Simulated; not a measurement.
## Property card for CsCdF3

Level of theory: DFT PBE, scalar-relativistic, plane waves, PAW.

Cutoff 420 eV; k points 6×6×6 on the computed 5-atom cell (Γ-centred); Gaussian smearing, width 0.02 eV; no spin polarisation.

The structure is relaxed at this level of theory with its symmetry kept. Whether it is the stable form of this composition wasn't checked.

```
Cs Cd F
1.0
     4.55316    0.00000    0.00000
     0.00000    4.55316    0.00000
     0.00000    0.00000    4.55316
Cs Cd F
1 1 3
Direct
  0.00000 0.00000 0.00000
  0.50000 0.50000 0.50000
  0.00000 0.50000 0.50000
  0.50000 0.00000 0.50000
  0.50000 0.50000 0.00000
```

* Space group: Pm-3m (No. 221)
* Volume per atom: 18.88 Å³
* Formation energy from the elements' standard states (uncorrected): -2.445 eV/atom
* Kohn–Sham band gap: 3.28 eV, indirect from R to Γ
* Löwdin character of the top 1 eV of the valence band: F 2p 90 %, Cd 4d 7 %
* Löwdin character of the lowest 1 eV of the conduction band: Cd 5s 50 %, Cs 6s 26 %, F 2s 12 %, F 2p 7 %
* Electron masses at the edge by Cartesian direction of the standard setting (m_e; degenerate bands sorted by energy; no spin-orbit coupling): x: 0.41; y: 0.41; z: 0.41
* Hole masses at the edge by Cartesian direction of the standard setting (m_e; degenerate bands sorted by energy; no spin-orbit coupling): x: over 30, 0.51; y: over 30, 0.51; z: over 30, 0.51
* Bulk modulus: 53 GPa
* Its pressure derivative: 4.9
* Electronic dielectric constant xx, yy, zz of the standard setting (independent particles): 2.8, 2.8, 2.8
* Bader charges (e): Cs (1 in the cell) 0.90, Cd (1 in the cell) 1.44, F (3 in the cell) -0.78

Spin-orbit coupling is left out, which matters for the bands of heavy elements.

Symmetry holds off the tilts and polar distortions that many cubic perovskites undergo.

Time and hardware: 14 of the runs behind this needed 2.7 to 56 s of wall time each (median 4 s), on one thread of Intel Xeon Platinum 8488C (Sapphire Rapids), where recorded. For example: PBE single point (8 runs), 2.7 to 56 s each; PBE cell relaxation, 22 s. Launch command of the longest: `dft run input.yaml --threads 1 --pin off --max-ram 2560MiB --backend cpu --events-out ev --progress --plain --runs-dir out`. Each time covers all that its run computed. Some hosts were shared, so the times are rough. The program was a development build.
